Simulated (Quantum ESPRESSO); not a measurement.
Input of a Quantum ESPRESSO 7.5 run:

Contents of pw.in:

```
&CONTROL
  calculation = 'scf'
  prefix = 'pwscf'
  outdir = './tmp'
  pseudo_dir = './pseudo'
  tprnfor = .true.
  tstress = .true.
  disk_io = 'nowf'
/
&SYSTEM
  ibrav = 0
  nat = 2
  ntyp = 2
  ecutwfc = 55
  ecutrho = 440
  nbnd = 26
  occupations = 'smearing'
  smearing = 'fd'
  degauss = 0.00367493
/
&ELECTRONS
  conv_thr = 4d-10
  electron_maxstep = 120
  mixing_beta = 0.5
/
ATOMIC_SPECIES
Pt   195.0840 pt_pbe_v1.4.uspp.F.UPF
Zn    65.3800 Zn_pbe_v1.uspp.F.UPF
CELL_PARAMETERS angstrom
   2.8640000000    0.0000000000    0.0000000000
   0.0000000000    2.8640000000    0.0000000000
   0.0000000000    0.0000000000    3.5100000000
ATOMIC_POSITIONS crystal
Pt    -0.0166430000    0.0075000000   -0.0063270000
Zn     0.4817180000    0.4861850000    0.4980940000
K_POINTS automatic
9 9 8 0 0 0
```

Potentials or basis: SSSP 1.3 efficiency PBE.

Launch:

```sh
$ OMP_NUM_THREADS=1 pw.x -in pw.in > pw.out
```

Q: Predict the largest force.

A: 0.283 eV/Å.

Q: What does it give for the band gap on the k mesh?

A: None (metal or under the smearing width).

Forces on the atoms (eV/Å):
```
Pt  -0.020 -0.260  0.111
Zn   0.020  0.260 -0.111
```

The run has no spin-orbit coupling, so splittings on Pt are missing.

Run time: the PBE single point behind this (2 atoms in its input) took 2.2 min on one thread of Arm Neoverse V1. The host was shared with other jobs.
